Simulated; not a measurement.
## Notes on HgO

```yaml
crystal:
  lattice:
    - [6.59778, 0.00000, 0.00000]
    - [0.00000, 5.50818, 0.00000]
    - [0.00000, 0.00000, 3.51385]
  atoms:
    - { symbol: Hg, position: [0.11360, 0.25000, 0.24560] }
    - { symbol: Hg, position: [0.38640, 0.75000, 0.74560] }
    - { symbol: Hg, position: [0.61360, 0.25000, 0.25440] }
    - { symbol: Hg, position: [0.88640, 0.75000, 0.75440] }
    - { symbol: O, position: [0.35920, 0.25000, 0.59550] }
    - { symbol: O, position: [0.14080, 0.75000, 0.09550] }
    - { symbol: O, position: [0.85920, 0.25000, 0.90450] }
    - { symbol: O, position: [0.64080, 0.75000, 0.40450] }
```

Single point with r2SCAN, no spin polarisation. Cutoff 500 eV, PAW datasets, 4×5×7 Γ-centred k mesh, fermi-dirac filling (width 0.1079 eV).

Question: What is the character of the valence top and the conduction bottom?

Answer: Within 0.7 eV of the edges, the states project mainly on O p (78 %) and Hg d (15 %) below the gap and on O p (42 %), Hg s (29 %) and Hg d (17 %) above it.

Question: Give the Bader charges.

Answer: Bader charges in e: Hg +0.97, O -0.97. In the mean Hg gives up most and O takes most.

Question: Describe some of the short contacts.

Answer: Hg–O at 2.03 Å: least valence density 0.84 e/Å³ and ELF 0.24 there. These are pseudo-fields; inside the PAW spheres they differ from the all-electron ones.

Question: Is it stable against the elements?

Answer: -0.40 eV an atom against the elements' usual phases (free molecules for gases, crystals otherwise, with no correction for O₂ or N₂), so it is bound against them; other compounds may still compete. Relaxing would lower it.

Question: What does the stress say?

Answer: The pressure is 1.3 GPa (compression positive), so with the atoms held at these fractions the cell would first expand.

Question: What is the band gap?

Answer: The gap is 1.54 eV, indirect (the least direct gap found is 1.92 eV).

Question: Where is the largest force?

Answer: The largest is on O5 (and as large on other atoms): 0.30 eV/Å, components (0.26, 0.00, -0.15). It makes 112° with the line to a nearest neighbour, Hg1 at 2.03 Å.

Origin: a database entry at a rescaled volume. Caveats: no spin-orbit coupling, which can shift this gap by tenths of an eV.

Timing: the run behind this (8 atoms in its input) took 2.1 min of wall time on one thread (processor not recorded). The program was a development build.
